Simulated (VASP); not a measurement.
Wanted: an ASE script for a VASP 6.6.1 run.

```yaml
Task: single point
Functional: LDA
Potentials_or_basis: VASP PAW LDA potentials, release 54 (Hg, S)
Cutoff: 520 eV
k_mesh: 8 × 8 × 8
Occupations: gaussian, width 0.02 eV
Spin: no spin polarisation
Further_INCAR_settings: ALGO = Normal; EDIFF = 1.00e-07
```

The structure of HgS lies in HgS.cif:

```cif
data_HgS
_cell_length_a 4.13777675
_cell_length_b 4.13777675
_cell_length_c 4.13777675
_cell_angle_alpha 60.00000000
_cell_angle_beta 60.00000000
_cell_angle_gamma 60.00000000
_space_group_name_H-M_alt 'P1'
_space_group_name_Hall 'P 1'
_space_group_IT_number 1
loop_
_space_group_symop_operation_xyz
'x,y,z'
loop_
_atom_site_label
_atom_site_type_symbol
_atom_site_symmetry_multiplicity
_atom_site_Wyckoff_symbol
_atom_site_fract_x
_atom_site_fract_y
_atom_site_fract_z
_atom_site_occupancy
Hg1 Hg 1 a 0.0000000000 0.0000000000 0.0000000000 1
S1 S 1 a 0.7500000000 0.7500000000 0.7500000000 1
```

Measurements of this composition are mostly on another form, of space group No. 152.

These files were run (other wordings do the same):

run.py

```python
from ase.calculators.vasp import Vasp
from ase.dft.bandgap import bandgap
from ase.io import read

atoms = read('HgS.cif')
calc = Vasp(
    directory='calc',
    xc='lda',
    pp='LDA',
    setups='recommended',
    pp_version='54',
    prec='Accurate',
    encut=520,
    ediff=1e-07,
    ismear=0,
    sigma=0.02,
    lreal=False,
    lasph=True,
    nelm=100,
    algo='Normal',
    isif=2,
    lwave=False,
    lcharg=False,
    kpts=[8, 8, 8],
    gamma=True,
)
atoms.calc = calc

print('energy (eV):', atoms.get_potential_energy())
print('free energy (eV):', atoms.get_potential_energy(force_consistent=True))
print('forces (eV/A):')
print(atoms.get_forces())
print('stress (eV/A^3, Voigt):', atoms.get_stress())
print('Fermi level (eV):', calc.get_fermi_level())
gap, top, bottom = bandgap(calc)
print('band gap (eV):', gap, 'from (spin, k, band)', top, 'to', bottom)
```

Potentials or basis: VASP PAW LDA potentials, release 54 (Hg, S).

The run is started by

```bash
$ python run.py
```

Results of the run:

The pressure is -0.8 GPa and the band gap on the k mesh is none (metal or under the smearing width).

It took 9.3 s on 1 thread of Intel(R) Xeon(R) 6975P-C (Granite Rapids) (shared host), peak memory 0.16 GiB.
